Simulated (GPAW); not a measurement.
# SiC (Moissanite) (P6_3mc) in GPAW: notebook, part 2 of 2

GPAW 26.7.0.

## Step 4: Relaxation of cell and atoms, PBEsol, target pressure 5 GPa, at which the enthalpy is minimised

File run.py:

```python
from ase import Atoms
from ase.filters import FrechetCellFilter
from ase.io import write
from ase.optimize import BFGS
from ase.units import GPa
from gpaw import GPAW, PW, setup_paths

setup_paths.insert(0, '.')

atoms = Atoms(['Si', 'Si', 'C', 'C'],
              cell=[[3.076, 0.0, 0.0],
                    [-1.538, 2.663894142, 0.0],
                    [0.0, 0.0, 5.048]],
              scaled_positions=[[0.6666666667, 0.3333333333, 0.5],
                                [0.3333333333, 0.6666666667, 0.0],
                                [0.6666666667, 0.3333333333, 0.885],
                                [0.3333333333, 0.6666666667, 0.385]],
              pbc=True)

calc = GPAW(mode=PW(800),
            xc='PBEsol',
            kpts={'size': (7, 7, 4), 'gamma': True},
            occupations={'name': 'fermi-dirac', 'width': 0.05},
            nbands=18,
            convergence={'density': 1e-05, 'forces': 0.0001},
            maxiter=150,
            txt='gpaw.txt')
atoms.calc = calc
opt = BFGS(FrechetCellFilter(atoms, scalar_pressure=5 * GPa), trajectory='relax.traj', logfile='-')
done = opt.run(fmax=0.02, steps=60)
calc.write('gs.gpw')
write('result.traj', atoms)
print('Converged:', done)
print('Cell:', atoms.cell.cellpar().round(4))
print('Volume:', round(atoms.get_volume(), 4))
print(atoms.get_scaled_positions().round(5))
```

The run is started by

```
$ gpaw-setup -f PBEsol C Si
$ OMP_NUM_THREADS=1 python run.py
```

Hardware: 1 thread of Arm Neoverse V1, shared host.

The run converged. Its results:

```
Free energy                                            : -31.6998 eV
Relaxed volume                                         : 10.18 Å³/atom
Relaxed cell                                           : a = 3.060 Å, b = 3.060 Å, c = 5.019 Å, α = 90.00°, β = 90.00°, γ = 120.00°
Space group after relaxing (to 0.05 Å)                 : P6_3mc (No. 186)
Energy change on relaxing (the enthalpy is what falls) : -5.8 meV/atom
Ionic steps                                            : 6
Pressure after relaxing                                : 4.9 GPa
Largest force after relaxing                           : 0.019 eV/Å
Band gap on the k mesh                                 : 2.42 eV, indirect (least direct gap 3.94 eV)
```

Forces on the atoms (eV/Å):
```
Si   0.000  0.000  0.019
Si   0.000  0.000  0.019
C    0.000  0.000 -0.019
C    0.000  0.000 -0.019
```

Stress tensor (GPa, compression positive):
```
4.89 0.00 0.00
0.00 4.89 0.00
0.00 0.00 5.01
```

Step by step:
```
step  energy change (eV)  largest force (eV/Å)  pressure (GPa)  volume (Å³)
   1              0.0000                0.7587            1.47        41.36
   2             -0.0252                0.4166            1.82        41.26
   3             -0.0314                0.0919            2.93        41.05
   4             -0.0308                0.0341            3.20        41.00
   5             -0.0258                0.0341            4.40        40.80
   6             -0.0231                0.0190            4.93        40.71
```

Final structure:
```xyz
4
Lattice="3.0604 0.0000 0.0000 -1.5302 2.6504 0.0000 0.0000 0.0000 5.0188" Properties=species:S:1:pos:R:3 pbc="T T T"
Si    1.5302    0.8835    2.5318
Si    0.0000    1.7669    0.0224
C     1.5302    0.8835    4.4192
C     0.0000    1.7669    1.9098
```

Levels at points of the mesh, in eV from the valence-band top:
```
           k point  band 4  band 5  band 6  band 7  band 8  band 9  band 10  band 11  band 12  band 13
(0.00, 0.00, 0.00)   -1.34   -1.34   -0.10    0.00    0.00    4.87     6.36     6.68     6.68     7.82
(0.00, 0.00, 0.50)   -4.49   -0.72   -0.72   -0.72   -0.72    5.96     5.96     7.35     7.35     7.35
```

Caveat: the real-space grid changes only in steps as the cell moves; an odd mesh through Γ misses points on the zone boundary, where band edges often lie.

## Step 5: Relaxation of cell and atoms, PBEsol, target pressure 10 GPa, at which the enthalpy is minimised

run.py: that of step 4 with these lines changed.

```diff
@@ -28,3 +28,3 @@
 atoms.calc = calc
-opt = BFGS(FrechetCellFilter(atoms, scalar_pressure=5 * GPa), trajectory='relax.traj', logfile='-')
+opt = BFGS(FrechetCellFilter(atoms, scalar_pressure=10 * GPa), trajectory='relax.traj', logfile='-')
 done = opt.run(fmax=0.02, steps=60)
```

The run is started by

```
$ gpaw-setup -f PBEsol C Si
$ OMP_NUM_THREADS=1 python run.py
```

Hardware: 1 thread of Arm Neoverse V1, shared host.

It converged, with:

* Free energy: -31.6612 eV
* Relaxed volume: 9.98 Å³/atom
* Relaxed cell: a = 3.040 Å, b = 3.040 Å, c = 4.985 Å, α = 90.00°, β = 90.00°, γ = 120.00°
* Space group after relaxing (to 0.05 Å): P6_3mc (No. 186)
* Energy change on relaxing (the enthalpy is what falls): +3.9 meV/atom
* Ionic steps: 5
* Pressure after relaxing: 10.0 GPa
* Largest force after relaxing: 0.011 eV/Å
* Band gap on the k mesh: 2.38 eV, indirect (least direct gap 3.98 eV)

Forces on the atoms (eV/Å):
```
Si   0.000  0.000  0.011
Si   0.000  0.000  0.011
C    0.000  0.000 -0.011
C    0.000  0.000 -0.011
```

Stress tensor (GPa, compression positive):
```
 9.92  0.00  0.00
 0.00  9.92  0.00
 0.00  0.00 10.06
```

Step by step:
| step | energy change (eV) | largest force (eV/Å) | pressure (GPa) | volume (Å³) |
| --- | --- | --- | --- | --- |
| 1 | 0.0000 | 0.7587 | 1.47 | 41.36 |
| 2 | -0.0230 | 0.4198 | 2.62 | 41.12 |
| 3 | -0.0129 | 0.2487 | 6.08 | 40.52 |
| 4 | -0.0100 | 0.1514 | 6.80 | 40.40 |
| 5 | 0.0155 | 0.0106 | 9.97 | 39.90 |

Final structure:
```yaml
crystal:
  lattice:
    - [3.04014, 0.00000, 0.00000]
    - [-1.52007, 2.63284, 0.00000]
    - [0.00000, 0.00000, 4.98499]
  atoms:
    - { symbol: Si, position: [0.66667, 0.33333, 0.50453] }
    - { symbol: Si, position: [0.33333, 0.66667, 0.00453] }
    - { symbol: C, position: [0.66667, 0.33333, 0.88048] }
    - { symbol: C, position: [0.33333, 0.66667, 0.38048] }
```

Levels at points of the mesh, in eV from the valence-band top:
```tsv
k point	band 6	band 7	band 8	band 9	band 10	band 11
(0.00, 0.00, 0.00)	-0.11	0.00	0.00	5.03	6.57	6.79
(0.00, 0.00, 0.50)	-0.73	-0.73	-0.73	6.13	6.13	7.46
```

Caveat: the real-space grid changes only in steps as the cell moves; an odd mesh through Γ misses points on the zone boundary, where band edges often lie. Expect the measured gap to be larger: semilocal functionals such as PBEsol lack the derivative discontinuity.

## Step 6: Summary

```csv
cell,target pressure,gap on the mesh (eV),pressure (GPa),largest force (eV/Å)
relaxed,-,2.45,0.0,0.02
relaxed to 2 GPa,2 GPa,2.43,2.0,0.01
relaxed to 5 GPa,5 GPa,2.42,4.9,0.02
relaxed to 10 GPa,10 GPa,2.38,10.0,0.01
```

Alike in all rows: task relaxation of cell and atoms; level PBEsol; potentials or basis PAW data sets generated in the run's folder for this functional, pw; no spin polarisation; k mesh 7 × 7 × 4; cutoff (eV) 800; smearing fermi-dirac 0.05 eV.

Caveats: the real-space grid changes only in steps as the cell moves; an odd mesh through Γ misses points on the zone boundary, where band edges often lie.

Total energies depend on the potentials used, so only differences within one code and one set of settings carry meaning.
